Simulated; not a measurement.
CsH (Fm-3m) under strain

A 2-atom cell of CsH started from a crystallographic database with hydrogen sites as listed, relaxed with r2SCAN. It is cubic, Fm-3m (No. 225); a = 6.378 Å in the conventional setting, 32.44 Å³ an atom. Around Cs lie 6 H at 3.19 Å; around H lie 6 Cs at 3.19 Å.

The axes x, y and z are those of this cell:
```yaml
crystal:
  lattice:
    - [0.00000, 3.18920, 3.18920]
    - [3.18920, 0.00000, 3.18920]
    - [3.18920, 3.18920, 0.00000]
  atoms:
    - { symbol: Cs, position: [0.00000, 0.00000, 0.00000] }
    - { symbol: H, position: [0.50000, 0.50000, 0.50000] }
```

Unstrained: PBE gives a direct gap of 2.332 eV at L. r2SCAN gives a direct gap of 2.682 eV at L. The HSE06 gap is direct at L: 3.261 eV. Meshes: PBE 8×8×8, r2SCAN 8×8×8, HSE06 6×6×6. Strains are changes of length per length, and xy shears are angles. After each strain the atoms were relaxed again with r2SCAN in this cell and within any symmetry left, so distortions that break it or need a larger cell weren't tested; points keep the names that they have in the unstrained zone. Calculated for a static, non-magnetic cell.

Changes of the least gap in eV (an overlap counts as a negative gap):

| strain | volume change (%) | space group | PBE | r2SCAN | HSE06 | G0W0@PBE (mesh) | energy rise, r2SCAN (meV/atom) |
| --- | --- | --- | --- | --- | --- | --- | --- |
| uniaxial +4.46 % along z | +4.5 | I4/mmm | +0.035 | +0.036 | +0.029 | +0.05 | 4.1 |
| uniaxial +1.88 % along x | +1.9 | I4/mmm | +0.018 | +0.018 | +0.015 | +0.03 | 0.8 |
| xy shear, engineering strain (angle) +4.74 % | -0.1 | Immm | -0.025 | -0.014 | -0.025 | -0.02 | 1.1 |
| isotropic +0.38 % on every length | +1.1 | Fm-3m | +0.012 | +0.012 | +0.010 | +0.02 | 0.1 |

Unstrained, G0W0@PBE with 270 empty bands, a screening cutoff of 150 eV and a 4×4×4 mesh gives 4.20 eV on its mesh; the band count follows the volume. G0W0 here is at a finite number of bands, screening cutoff and k mesh, not at the basis limit.

Uniaxial +4.46 % along z, other directions held. HSE06: the gap goes from 3.261 to 3.290 eV (+0.029 eV). Stress change with r2SCAN, compression positive: xx -0.10, yy -0.10, zz -0.85 GPa.

Uniaxial +1.88 % along x, other directions held. HSE06: the gap goes from 3.261 to 3.276 eV (+0.015 eV). Stress change with r2SCAN, compression positive: xx -0.41, yy -0.04, zz -0.04 GPa.

Xy shear, engineering strain (angle) +4.74 %. HSE06: the gap goes from 3.261 to 3.236 eV (-0.025 eV); it turns from direct (L) to indirect (L → L [(1/2, 1/2, 1/2)]); the L points, equivalent before, split by 28 meV, and the valence top lies at those like (0, 1/2, 0); the L points, equivalent before, split by 20 meV, and the conduction bottom lies at those like (1/2, 1/2, 1/2); least and direct gap lie within 0.04 eV, so its kind isn't settled. Stress change with r2SCAN, compression positive: xx 0.00, yy 0.00, zz -0.01, xy -0.22 GPa.

Isotropic +0.38 % on every length. HSE06: the gap goes from 3.261 to 3.271 eV (+0.010 eV). Stress change with r2SCAN, compression positive: xx -0.11, yy -0.11, zz -0.11 GPa. For HSE06, dE_g/d ln V = 0.9 eV over this step.

Spin-orbit coupling is left out.

Cost: 20 timed runs behind this (inputs of 2 atoms) took 0.81 to 58 s of wall time each (median 9 s), on 4 threads of Intel Xeon Platinum 8259CL (Skylake/Cascade Lake). Of these: PBE single point (5 runs), 0.81 to 1.5 s each; r2SCAN single point (5 runs), 1.7 to 4.4 s each; HSE06 single point (5 runs), 38 to 58 s each. Launch command: `dft run input.yaml --threads 4 --pin off --max-ram 4608MiB --backend cpu --events-out ev --progress --plain --runs-dir out`. This isn't a like-for-like benchmark. The hosts were shared with other jobs. The program was a development build.
